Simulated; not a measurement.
## BeI₂ (Ibam), work and stress of cleavage

All numbers below come from an electronic-structure code, DFT PBE+D3(BJ), scalar-relativistic, plane waves, PAW. Cutoff 420 eV, Γ-centred 4×4×2 k-points, Gaussian smearing of 0.05 eV. Spin–orbit coupling is left out, which matters for the heavy elements here. No spin polarisation. Energies are free energies at this smearing, counted from the undisturbed cell; pressure is positive in compression.

Zero of the scan (relaxed at this level; it needn't be the usual structure):

```yaml
crystal:
  lattice:
    - [-2.97893, 5.61538, -2.98071]
    - [-5.95787, 0.00000, 0.00000]
    - [-2.97893, 5.61538, 8.94214]
  atoms:
    - { symbol: Be, position: [0.87500, 0.00000, 0.78270] }
    - { symbol: Be, position: [0.37500, 0.00000, 0.28270] }
    - { symbol: Be, position: [0.62500, 0.00000, 0.03270] }
    - { symbol: Be, position: [0.12500, 0.00000, 0.53270] }
    - { symbol: I, position: [0.17893, 0.65540, 0.71734] }
    - { symbol: I, position: [0.67893, 0.65540, 0.21734] }
    - { symbol: I, position: [0.32107, 0.34460, 0.09806] }
    - { symbol: I, position: [0.82107, 0.34460, 0.59806] }
    - { symbol: I, position: [0.57107, 0.89397, 0.84806] }
    - { symbol: I, position: [0.07107, 0.89397, 0.34806] }
    - { symbol: I, position: [0.92893, 0.10603, 0.96734] }
    - { symbol: I, position: [0.42893, 0.10603, 0.46734] }
```

The cut lies on the cell's a–b face, a (0 1 1) plane (indices in the standard cell, whose axes needn't be the Cartesian ones shown) of area 37.88 Å², between layers 0.69 Å apart. Vector c is lengthened by d along the normal with the atoms' Cartesian places fixed: one unrelaxed cut a cell. The traction is positive where the two halves pull on each other.

| d (Å) | energy (J/m²) | traction (GPa) |
| --- | --- | --- |
| -0.30 | 0.12 | -9.14 |
| -0.15 | 0.03 | -3.85 |
| 0.00 | 0.00 | -0.02 |
| 0.25 | 0.06 | 4.09 |
| 0.50 | 0.19 | 6.33 |
| 0.75 | 0.36 | 7.44 |
| 1.00 | 0.55 | 7.81 |
| 1.50 | 0.94 | 7.30 |
| 2.00 | 1.27 | 5.99 |
| 3.00 | 1.70 | 2.60 |
| 4.50 | 1.90 | 0.56 |
| 6.00 | 1.95 | 0.20 |

Q: What are the work of separation and the cleavage stress, and do they fit the universal binding curve?

A: The energy levels off near W ≈ 1.95 J/m² (the traction is down to 0.20 GPa), the energy of the two unrelaxed faces, 0.98 J/m² each on average. The largest sampled traction is 7.81 GPa at d = 1.00 Å, and a parabola through it and its two neighbours peaks at σ_max ≈ 7.85 GPa, d ≈ 1.10 Å. The curve E = W[1 − (1 + d/ℓ)exp(−d/ℓ)] peaks in traction at d = ℓ with σ_max = W/(eℓ); with 1 J/m² per Å = 10 GPa this W and σ_max give ℓ = 0.91 Å. A parabola through that curve at the same three d peaks at 0.94 Å, against 1.10 Å here, a fair fit. The cut parts unlike faces (I and Be); in an ionic crystal that makes them polar, and the energy then depends on the thickness of the slab. The opened faces are metallic here, and spin polarisation, left out, could lower W. Real crystals break at far lower stress, because cracks concentrate it, and on the plane of lowest W, which needn't be this one.

The cut is rigid; relaxing the faces lowers these energies and usually the stresses.

The gap closes along the scan, which can put kinks into the curve.

Cost: 12 runs of about 10 core-minutes in all, on Intel Xeon (Ice Lake) (shared hosts).